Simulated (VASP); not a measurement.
# GaP (F-43m) in VASP: further runs

Runs on GaP. Level: PBE. Tasks: single point.

Program: VASP 6.6.1. These are calculated values, not measurements. Logs are shortened: lines on timing, memory, paths and dates and some standing lists are left out, and cuts for length are marked.

**What was measured.**

“Stacking defects in GaP nanowires: Electronic structure and optical properties”, 2018, arxiv:1810.01194 quotes, for a bulk crystal of GaP at 10 K: band gap 2.34 eV (indirect).

The results are compared with them further down.

### Step 1. The structure

It takes space group F-43m (No. 216, cubic). The conventional cell has a = 5.451 Å, b = 5.451 Å, c = 5.451 Å, α = 90.00°, β = 90.00°, γ = 90.00°. Around Ga (site symmetry -43m) lie 4 P at 2.36 Å. P (site symmetry -43m) is surrounded by 4 Ga at 2.36 Å.

### Step 2. Single point, PBE

The input, INCAR:

```
SYSTEM = GaP
PREC = Accurate ; ENCUT = 520
EDIFF = 1E-7 ; ISMEAR = 0
SIGMA = 0.02 ; LREAL = .FALSE.
LASPH = .TRUE. ; NELM = 100
ALGO = Normal ; ISIF = 2
LWAVE = .FALSE. ; LCHARG = .FALSE.
GGA = PE ; NBANDS = 16
```

The input, KPOINTS:

```
regular mesh
0
G
  8 8 8
  0 0 0
```

The input, POSCAR:

```
GaP
1.0
    0.0000000000      2.7252500000      2.7252500000
    2.7252500000      0.0000000000      2.7252500000
    2.7252500000      2.7252500000      0.0000000000
Ga P
1 1
Direct
    0.0000000000      0.0000000000      0.0000000000
    0.2500000000      0.2500000000      0.2500000000
```

Potentials or basis: VASP PAW PBE potentials, release 64 (Ga_d, P).

Command:

```bash
> cat potpaw_PBE.64/Ga_d/POTCAR potpaw_PBE.64/P/POTCAR > POTCAR
> mpirun -np 1 vasp_std > vasp.out
```

OUTCAR:

```text
SYSTEM = GaP
   PREC = Accurate
   ENCUT = 520
   EDIFF = 1E-7
   ISMEAR = 0
   LREAL = .FALSE.
   LASPH = .TRUE.
   NELM = 100
   ISIF = 2
   GGA = PE

 ion  position               nearest neighbor table
   1  0.000  0.000  0.000-   2 2.36   2 2.36   2 2.36   2 2.36
   2  0.250  0.250  0.250-   1 2.36   1 2.36   1 2.36   1 2.36

  LATTYP: Found a face centered cubic cell.
 ALAT       =     5.4505000000

  Lattice vectors:

 A1 = (   0.0000000000,   2.7252500000,   2.7252500000)
 A2 = (   2.7252500000,   0.0000000000,   2.7252500000)
 A3 = (   2.7252500000,   2.7252500000,   0.0000000000)

Analysis of symmetry for initial positions (statically):
=====================================================================
 Subroutine PRICEL returns:
 Original cell was already a primitive cell.

 Routine SETGRP: Setting up the symmetry group for a
 face centered cubic supercell.

 Subroutine GETGRP returns: Found 24 space group operations
 (whereof 24 operations were pure point group operations)
 out of a pool of 48 trial point group operations.

The static configuration has the point symmetry T_d .

Analysis of symmetry for dynamics (positions and initial velocities):
=====================================================================
 Subroutine PRICEL returns:
 Original cell was already a primitive cell.

 Routine SETGRP: Setting up the symmetry group for a
 face centered cubic supercell.

 Subroutine GETGRP returns: Found 24 space group operations
 (whereof 24 operations were pure point group operations)
 out of a pool of 48 trial point group operations.

The dynamic configuration has the point symmetry T_d .

 Subroutine INISYM returns: Found 24 space group operations
 (whereof 24 operations are pure point group operations),
 and found     1 'primitive' translations

----------------------------------------------------------------------------------------

                                     Primitive cell

  volume of cell :      40.4808

  direct lattice vectors                    reciprocal lattice vectors
     0.000000000  2.725250000  2.725250000    -0.183469406  0.183469406  0.183469406
     2.725250000  0.000000000  2.725250000     0.183469406 -0.183469406  0.183469406
     2.725250000  2.725250000  0.000000000     0.183469406  0.183469406 -0.183469406

  length of vectors
     3.854085511  3.854085511  3.854085511     0.317778334  0.317778334  0.317778334

[... 75 lines left out ...]
   LNONCOLLINEAR =      F non collinear calculations
   LSORBIT =      F    spin-orbit coupling
   LASPH  =      T    aspherical Exc in radial PAW
   ENCUT  =  520.0 eV  38.22 Ry    6.18 a.u.   7.17  7.17  7.17*2*pi/ulx,y,z
   NELM   =    100;   NELMIN=  2; NELMDL= -5     # of ELM steps
   EDIFF  = 0.1E-06   stopping-criterion for ELM
   LREAL  =      F    real-space projection
   EDIFFG = 0.1E-05   stopping-criterion for IOM
   NSW    =      0    number of steps for IOM
   IBRION =     -1    ionic relax: 0-MD 1-quasi-New 2-CG
   NFREE  =      0    steps in history (QN), initial steepest desc. (CG)
   ISIF   =      2    stress and relaxation
   ISYM   =      2    0-nonsym 1-usesym 2-fastsym
   POTIM  = 0.5000    time-step for ionic-motion
   TEBEG  =    0.0;   TEEND  =   0.0 temperature during run
   PSTRESS=    0.0 pullay stress
   NELECT =      18.0000    total number of electrons
   NUPDOWN=      -1.0000    fix difference up-down
   EMIN   =  10.00;   EMAX   =-10.00  energy-range for DOS
   EFERMI =   0.00;   METHOD = LEGACY
   ISMEAR =     0;   SIGMA  =   0.02  broadening in eV -4-tet -1-fermi 0-gaus
   EFERMI_NEDOS =   21; number of points for ismear=-14 and -15
   IALGO  =     38    algorithm
   IMIX   =      4    mixing-type and parameters
     AMIX     =   0.40;   BMIX     =  1.00
     AMIX_MAG =   1.60;   BMIX_MAG =  1.00
  volume/ion in A,a.u.               =      20.24       136.59
  Fermi-wavevector in a.u.,A,eV,Ry     =   1.249538  2.361284 21.243377  1.561344
  Thomas-Fermi vector in A             =   2.383574
   LORBIT       =      0    0 simple, 1 ext, 2 COOP (PROOUT), +10 PAW based schemes
   GGA     = PE    functional components
   LHFCALC =     F    Hartree Fock is set to
   AEXX    =    0.0000 exact exchange contribution
   IVDW    =     0    specifies the selected vdW correction
   LEPSILON=     F    determine dielectric tensor
   LRPA    =     F    only Hartree local field effects (RPA)
 non-spin polarized calculation
 Gauss-broadening in eV      SIGMA  =   0.02
  energy-cutoff  :      520.00
  volume of cell :       40.48
 maximum number of plane-waves:      1106
 NGX is ok and might be reduce to    30
   NGX = 15   NGY = 15   NGZ = 15

 number of electron      17.9999989 magnetization

 Free energy of the ion-electron system (eV)
  ---------------------------------------------------
  ext. energy  EPLUGINS =         0.00000000
  ---------------------------------------------------
  free energy    TOTEN  =        -9.11612143 eV

  energy without entropy =       -9.11612143  energy(sigma->0) =       -9.11612143

 E-fermi :   4.7748     XC(G=0):  -9.8328

 val. band max:        4.6525346306   @ k =   0.0000   0.0000   0.0000
 cond. band min:       6.2942621921   @ k =   0.3750   0.3750   0.0000
 fundamental gap:      1.6417275615
 Fermi energy:         4.7747672431

 k-point     1 :       0.0000    0.0000    0.0000
  band No.  band energies     occupation
      1      -9.8988      2.00000
      2      -9.8988      2.00000
      3      -9.8988      2.00000
      4      -9.7991      2.00000
      5      -9.7991      2.00000
      6      -7.8392      2.00000
[... 433 lines left out ...]
      3      -9.8558      2.00000
      4      -9.8042      2.00000
      5      -9.7918      2.00000
      6      -5.3673      2.00000
[... 8 lines left out ...]
     15      16.6576      0.00000
     16      17.1623      0.00000

 [... further k-points ...]
[... 5 lines left out ...]
  --------------------------------------------------------------------------------------
  -------------------------------------------------------------------------------------
  Total        0.6269452      0.6269452      0.6269452      0.0000000      0.0000000      0.0000000
  in kB       24.8136758     24.8136758     24.8136758      0.0000000      0.0000000      0.0000000
  external PRESSURE =      24.8136758 kB  Pullay stress =       0.0000000 kB

 VOLUME and BASIS-vectors are now :
 -----------------------------------------------------------------------------
  energy-cutoff  :      520.00
  volume of cell :       40.48
      direct lattice vectors                 reciprocal lattice vectors
     0.000000000  2.725250000  2.725250000    -0.183469406  0.183469406  0.183469406
     2.725250000  0.000000000  2.725250000     0.183469406 -0.183469406  0.183469406
     2.725250000  2.725250000  0.000000000     0.183469406  0.183469406 -0.183469406

 POSITION                                       TOTAL-FORCE (eV/Angst)
 -----------------------------------------------------------------------------------
      0.00000      0.00000      0.00000         0.000000      0.000000      0.000000
      1.36262      1.36262      1.36262        -0.000000     -0.000000     -0.000000
 -----------------------------------------------------------------------------------
    total drift:                                0.000002      0.000002      0.000002

  FREE ENERGIE OF THE ION-ELECTRON SYSTEM (eV)
  ---------------------------------------------------
  free  energy   TOTEN  =        -9.1161214283 eV

  energy  without entropy=       -9.1161214283  energy(sigma->0) =       -9.11612143
```

stdout:

```text
POSCAR found type information on POSCAR GaP
 POSCAR found :  2 types and       2 ions
 scaLAPACK will be used
 LDA part: xc-table for (Slater+PW92), standard interpolation
 POSCAR, INCAR and KPOINTS ok, starting setup
 FFT: planning ... GRIDC
 FFT: planning ... GRID_SOFT
 FFT: planning ... GRID
 WAVECAR not read
 entering main loop
```

It took 13 s on 1 thread of Intel Xeon Platinum 8488C (Sapphire Rapids), shared host; peak memory 0.17 GiB.

What came out:

- Free energy: -9.1161 eV
- Pressure: 2.5 GPa
- Band gap on the k mesh: 1.64 eV, indirect (least direct gap 1.83 eV)

Levels at points of the mesh, in eV from the valence-band top:
| k point | band 7 | band 8 | band 9 | band 10 | band 11 | band 12 |
| --- | --- | --- | --- | --- | --- | --- |
| (0.00, 0.00, 0.00) | 0.00 | 0.00 | 0.00 | 1.83 | 3.89 | 3.89 |
| (0.50, 0.00, 0.00) | -6.63 | -1.12 | -1.12 | 1.67 | 4.72 | 4.72 |
| (0.50, 0.50, 0.00) | -6.75 | -2.68 | -2.68 | 1.65 | 1.82 | 10.60 |

### Step 3. Single point, PBE

INCAR is that of step 2.

The input, KPOINTS:

```
regular mesh
0
G
  10 10 10
  0 0 0
```

POSCAR is that of step 2.

Potentials or basis: VASP PAW PBE potentials, release 64 (Ga_d, P).

Command:

```bash
> cat potpaw_PBE.64/Ga_d/POTCAR potpaw_PBE.64/P/POTCAR > POTCAR
> mpirun -np 1 vasp_std > vasp.out
```

Run time: 19 s. Hardware: 1 thread of Intel Xeon Platinum 8488C (Sapphire Rapids), shared host; peak memory 0.18 GiB.

It converged, with:

| Quantity | Value |
| --- | --- |
| Free energy | -9.1181 eV |
| Pressure | 2.5 GPa |
| Band gap on the k mesh | 1.60 eV, indirect (least direct gap 1.83 eV) |

Levels at points of the mesh, in eV from the valence-band top:
| k point | band 7 | band 8 | band 9 | band 10 | band 11 | band 12 |
| --- | --- | --- | --- | --- | --- | --- |
| (0.00, 0.00, 0.00) | 0.00 | 0.00 | 0.00 | 1.83 | 3.89 | 3.89 |
| (0.50, 0.00, 0.00) | -6.63 | -1.12 | -1.12 | 1.67 | 4.72 | 4.72 |
| (0.50, 0.50, 0.00) | -6.75 | -2.68 | -2.68 | 1.66 | 1.82 | 10.60 |

### Step 4. Single point, PBE

INCAR is that of step 3.

The input, KPOINTS:

```
regular mesh
0
G
  14 14 14
  0 0 0
```

POSCAR is that of step 3.

Command:

```bash
> cat potpaw_PBE.64/Ga_d/POTCAR potpaw_PBE.64/P/POTCAR > POTCAR
> mpirun -np 1 vasp_std > vasp.out
```

It took 40 s on 1 thread of Intel Xeon Platinum 8488C (Sapphire Rapids), shared host; peak memory 0.21 GiB.

The run converged. Its results:

| Item | Value |
| --- | --- |
| Free energy | -9.1185 eV |
| Pressure | 2.5 GPa |
| Band gap on the k mesh | 1.59 eV, indirect (least direct gap 1.83 eV) |

Levels at points of the mesh, in eV from the valence-band top:
```
           k point  band 5  band 6  band 7  band 8  band 9  band 10  band 11  band 12  band 13  band 14
(0.00, 0.00, 0.00)  -14.45  -12.49    0.00    0.00    0.00     1.83     3.89     3.89     3.89     8.81
(0.50, 0.00, 0.00)  -14.44  -10.43   -6.63   -1.12   -1.12     1.67     4.72     4.72     8.29    10.89
(0.50, 0.50, 0.00)  -14.43   -9.53   -6.75   -2.68   -2.68     1.66     1.82    10.60    10.60    11.20
```

### Step 5. Single point, PBE

Edit INCAR of step 4 so:

```diff
@@ -1,3 +1,3 @@
 SYSTEM = GaP
-PREC = Accurate ; ENCUT = 520
+PREC = Accurate ; ENCUT = 200
 EDIFF = 1E-7 ; ISMEAR = 0
```

The input, KPOINTS:

```
regular mesh
0
G
  8 8 8
  0 0 0
```

POSCAR is that of step 4.

Command:

```bash
> cat potpaw_PBE.64/Ga_d/POTCAR potpaw_PBE.64/P/POTCAR > POTCAR
> mpirun -np 1 vasp_std > vasp.out
```

It took 4.6 s on 1 thread of Intel Xeon Platinum 8488C (Sapphire Rapids), shared host; peak memory 0.11 GiB.

The run converged, but a check on its numbers failed (symmetry, net force, bounds or a known fault of this set-up), so they aren't taken as properties of the crystal.

Caveat: the cutoff lies under the usual one of these potentials, so the numbers hold a large basis-set error; the pressure on the cell as given is tens of GPa.

### Step 6. Overview

| k mesh | gap on the mesh (eV) | pressure (GPa) |
| --- | --- | --- |
| 8 × 8 × 8 | 1.64 | 2.5 |
| 10 × 10 × 10 | 1.60 | 2.5 |
| 14 × 14 × 14 | 1.59 | 2.5 |

Alike in all rows: task single point; level PBE; potentials or basis VASP PAW PBE potentials, release 64 (Ga_d, P); no spin polarisation; cell as given; cutoff (eV) 520; smearing gaussian 0.02 eV.

On the cell as given the gap runs from 1.59 eV (PBE) to 1.64 eV (PBE); the meshes differ, which moves gaps too.

Total energies depend on the potentials used, so only differences within one code and one set of settings carry meaning.

### Step 7. Comparison with measurements

Step 2. Measured gap of GaP: 2.34 eV (indirect; 10 K; quoted in “Stacking defects in GaP nanowires: Electronic structure and optical properties”, 2018, arxiv:1810.01194). This calculation gives 1.64 eV (-0.70 eV). Spin-orbit coupling on Ga is left out. The value is that of PBE on a finite k mesh, which can miss the band edges, without temperature or zero-point motion. Semilocal functionals fall short of measured gaps as a rule.

Step 3. Measured gap of GaP: 2.34 eV (indirect; 10 K; quoted in “Stacking defects in GaP nanowires: Electronic structure and optical properties”, 2018, arxiv:1810.01194). This calculation gives 1.60 eV (-0.74 eV). Spin-orbit coupling on Ga is left out. The value is that of PBE on a finite k mesh, which can miss the band edges, without temperature or zero-point motion. Semilocal functionals fall short of measured gaps as a rule.

Step 4. Against the measured gap of GaP, 2.34 eV (indirect; 10 K; quoted in “Stacking defects in GaP nanowires: Electronic structure and optical properties”, 2018, arxiv:1810.01194), the calculated 1.59 eV is off by -0.75 eV. Spin-orbit coupling on Ga is left out. The value is that of PBE on a finite k mesh, which can miss the band edges, without temperature or zero-point motion. Semilocal functionals fall short of measured gaps as a rule.
